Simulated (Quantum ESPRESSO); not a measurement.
HgF2:

```
CELL_PARAMETERS angstrom
0.00000 2.77000 2.77000
2.77000 0.00000 2.77000
2.77000 2.77000 0.00000
ATOMIC_POSITIONS crystal
Hg 0.00000 0.00000 0.00000
F 0.75000 0.75000 0.75000
F 0.25000 0.25000 0.25000
```

Base run:

| Property | Result |
| --- | --- |
| Program | Quantum ESPRESSO 7.5 |
| Functional | LDA |
| Potentials or basis | GBRV 1.5 LDA |
| Cutoff | 612 eV |
| Density cutoff | 4898 eV |
| k mesh | 8 × 8 × 8 |
| Occupations | fermi-dirac, width 0.05 eV |
| Spin | no spin polarisation |

Its results: band gap on the k mesh 0.58 eV, direct; pressure -4.6 GPa.

Problem. The run is repeated on the same cell with these changes: functional from LDA to PBEsol; potentials or basis from GBRV 1.5 LDA to GBRV 1.5 PBEsol. What comes out?

Solution. Band gap on the k mesh 0.69 eV, direct; pressure 0.3 GPa.

Caveats: spin-orbit coupling is left out, which moves the levels of the heavy elements.

Not every run made on this cell is shown here.

Wall time of the runs with 3 atoms in the input: PBEsol band structure, 15 s; LDA band structure, 16 s. They ran on 2 MPI ranks of Intel Xeon 6975P-C (Granite Rapids). This isn't a like-for-like benchmark. The hosts were shared with other jobs, which can slow a run.
